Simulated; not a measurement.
# Bands of Ag3Sb

```
CELL_PARAMETERS angstrom
3.25936 0.00000 0.00000
0.00000 4.81374 0.00000
0.00000 0.00000 5.16770
ATOMIC_POSITIONS crystal
Ag 0.50000 0.50000 0.83089
Ag 0.00000 0.50000 0.34909
Ag 0.50000 0.00000 0.49730
Sb 0.00000 0.00000 0.00272
```

Atoms are numbered in the order listed.

The cell is the one relaxed in the Materials Project (mp-2273), not relaxed further here; entries there can be hypothetical.

No spin–orbit coupling, which matters for the heavy atoms here.

Theory: DFT, LDA, all-electron LAPW, scalar-relativistic.

Numerical set-up: a Γ-centred 13×9×8 k mesh, Fermi–Dirac smearing of 0.03 eV, basis error target 1 meV/atom, no spin polarisation.

Points in fractions of the reciprocal vectors of this cell: Γ (0, 0, 0), X (0.5, 0, 0), S (0.5, 0.5, 0), Y (0, 0.5, 0), Z (0, 0, 0.5), U (0.5, 0, 0.5), R (0.5, 0.5, 0.5), T (0, 0.5, 0.5). The path joins them by straight lines in the order Γ–X–S–Y–Γ–Z–U–R–T; legs that retrace an earlier one aren't tabulated. Energies are in eV from the Fermi level.

(1) Metal or insulator at this level of theory?

(2) Tabulate bands 37 to 43, counted from the lowest band of the run, along the path.

Answers

(1) No gap opens: metallic or semimetallic.

(2) 
```csv
k (1/Å),point,band 37,band 38,band 39,band 40,band 41,band 42,band 43
0.00,Γ,-3.22,-2.62,-2.61,-1.84,0.57,2.82,4.36
0.14,,-3.31,-2.53,-2.37,-1.80,0.63,2.24,4.47
0.28,,-3.50,-2.38,-1.87,-1.67,0.74,1.16,4.79
0.41,,-3.63,-2.32,-1.38,-1.25,-0.06,1.19,5.20
0.55,,-3.65,-2.50,-0.92,-0.58,-0.56,1.59,4.97
0.69,,-3.60,-2.76,-0.54,-0.25,0.17,2.12,3.56
0.83,,-3.55,-2.86,-0.03,0.43,0.87,2.23,2.78
0.96,X,-3.52,-2.87,0.41,0.90,1.23,1.53,2.59
1.06,,-3.51,-2.84,0.29,0.86,1.30,1.41,2.62
1.15,,-3.48,-2.78,-0.06,0.86,1.03,1.46,2.72
1.24,,-3.45,-2.70,-0.49,0.48,0.93,1.68,2.86
1.34,,-3.43,-2.62,-0.92,-0.09,1.03,1.94,3.02
1.43,,-3.43,-2.55,-1.27,-0.59,1.15,2.22,3.19
1.52,,-3.43,-2.49,-1.51,-0.93,1.24,2.45,3.33
1.62,S,-3.43,-2.46,-1.60,-1.06,1.27,2.54,3.38
1.75,,-3.46,-2.32,-2.27,-0.23,0.87,2.07,3.72
1.89,,-3.53,-2.91,-1.88,0.10,0.82,1.48,3.05
2.03,,-3.60,-3.25,-1.18,-0.66,1.06,1.26,3.05
2.17,,-3.64,-3.36,-1.42,-0.35,0.84,1.03,2.97
2.30,,-3.58,-3.37,-2.01,-0.10,0.31,1.85,2.77
2.44,,-3.53,-3.27,-2.44,-0.13,-0.10,2.65,3.03
2.58,Y,-3.53,-3.21,-2.61,-0.26,-0.16,2.61,3.66
2.67,,-3.54,-3.21,-2.57,-0.73,0.39,2.65,3.61
2.77,,-3.58,-3.21,-2.48,-1.16,1.03,2.79,3.49
2.86,,-3.51,-3.21,-2.41,-1.46,1.72,2.93,3.31
2.95,,-3.41,-3.21,-2.42,-1.61,2.23,2.57,3.13
3.05,,-3.33,-3.21,-2.49,-1.67,1.45,2.97,3.24
3.14,,-3.21,-2.93,-2.55,-1.75,0.81,2.86,3.95
3.23,Γ,-3.22,-2.62,-2.61,-1.84,0.57,2.82,4.36
3.32,,-3.24,-2.84,-2.52,-1.52,0.59,2.86,4.16
3.41,,-3.25,-3.16,-2.27,-0.99,0.70,2.96,3.69
3.49,,-3.41,-3.24,-1.94,-0.59,1.00,3.11,3.12
3.58,,-3.54,-3.24,-1.57,-0.43,1.48,2.55,3.29
3.67,,-3.69,-3.23,-1.20,-0.40,1.88,2.04,3.47
3.75,,-3.83,-3.23,-0.90,-0.42,1.64,2.03,3.60
3.84,Z,-3.91,-3.23,-0.78,-0.43,1.49,2.06,3.64
3.98,,-3.78,-3.25,-0.70,-0.38,1.62,2.07,2.95
4.12,,-3.58,-3.30,-0.50,-0.26,1.60,1.98,2.18
4.25,,-3.40,-3.35,-0.37,-0.18,0.67,2.17,2.53
4.39,,-3.40,-3.22,-1.23,0.22,0.81,1.80,3.19
4.53,,-3.44,-3.01,-1.98,0.66,0.81,1.35,3.37
4.67,,-3.37,-2.77,-2.15,-0.28,1.05,2.02,3.58
4.80,U,-3.33,-2.75,-1.81,-0.96,1.22,2.46,3.75
4.90,,-3.33,-2.77,-1.84,-0.95,0.88,2.76,3.36
4.99,,-3.33,-2.82,-1.94,-0.90,0.29,2.80,3.04
5.08,,-3.32,-2.92,-2.10,-0.81,-0.28,2.28,2.92
5.18,,-3.28,-3.06,-2.31,-0.76,-0.65,1.87,2.64
5.27,,-3.22,-3.21,-2.43,-1.19,-0.42,1.58,2.02
5.36,,-3.28,-3.26,-2.27,-1.57,-0.16,1.39,1.52
5.46,R,-3.30,-3.26,-2.00,-1.87,-0.01,1.25,1.38
5.60,,-3.32,-3.29,-2.17,-1.91,-0.42,1.61,1.66
5.73,,-3.29,-3.01,-2.50,-1.71,-1.14,2.48,2.52
5.87,,-3.31,-2.90,-2.82,-1.82,-0.87,3.56,3.66
6.01,,-3.39,-3.07,-2.97,-2.39,0.40,4.55,4.83
6.15,,-3.58,-3.20,-3.09,-2.85,1.87,5.06,5.66
6.28,,-3.78,-3.41,-3.21,-3.11,3.35,5.18,5.92
6.42,T,-3.74,-3.70,-3.26,-3.15,4.19,5.18,5.95
```

The run behind this (4 atoms in its input) took 7.5 min of wall time on one thread of Arm Neoverse V1, with a peak memory of 1.1 GiB. The command was `dft run input.yaml --threads 1 --pin off --max-ram 4096MiB --backend cpu --events-out ev --progress --plain --runs-dir out`. The host was shared with other jobs. The program was a development build.
